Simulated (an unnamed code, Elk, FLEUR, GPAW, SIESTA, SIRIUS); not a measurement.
**One calculation of MgSe, 6 ways**

```
Se Mg
1.0
     0.00000    2.72550    2.72550
     2.72550    0.00000    2.72550
     2.72550    2.72550    0.00000
Se Mg
1 1
Cartesian
  2.7255 2.7255 2.7255
  0.0000 0.0000 0.0000
```

Alike in all runs: task equation of state; functional PBEsol; k mesh 8 × 8 × 8; occupations fermi-dirac, width 0.05 eV; no spin polarisation; no spin-orbit coupling.

```tsv
program and potentials	plane-wave cutoff (eV)	notes	equilibrium volume (Å³/atom)	bulk modulus (GPa)
Elk, all-electron APW+lo, large basis	-	-	20.23	64.8
SIRIUS, PseudoDojo 0.4.1 PBEsol standard (scalar relativistic)	1177	-	20.25	64.7
SIESTA, files PseudoDojo sr-pbesol-0.4.1-standard, DZP (energy shift 0.003 Ry; two zetas on semicore shells)	-	atomic basis	20.77	68.4
FLEUR, all-electron, FLAPW	-	-	20.23	64.8
GPAW, PAW data sets generated for this functional	800	-	20.25	65.1
unnamed code, all-electron LAPW, scalar-relativistic	-	-	20.23	64.8
```

The equilibrium volume spans 20.23 (unnamed code, all-electron LAPW, scalar-relativistic) to 20.77 Å³/atom (SIESTA, files PseudoDojo sr-pbesol-0.4.1-standard, DZP (energy shift 0.003 Ry; two zetas on semicore shells)), with all-electron results at 20.23. The bulk modulus spans 64.7 (SIRIUS, PseudoDojo 0.4.1 PBEsol standard (scalar relativistic)) to 68.4 GPa (SIESTA, files PseudoDojo sr-pbesol-0.4.1-standard, DZP (energy shift 0.003 Ry; two zetas on semicore shells)), with all-electron results at 64.8. Rows in atomic bases carry the error of their basis and grid, which can be large.

The functional is the same throughout but for its coding, so the spread measures potentials, basis and numerics; runs on potential files found faulty are left out.

Wall times with 2 atoms in the input: PBEsol equation of state in the unnamed code, 19 s on one thread. The hosts were shared, and the unnamed code was a development build.
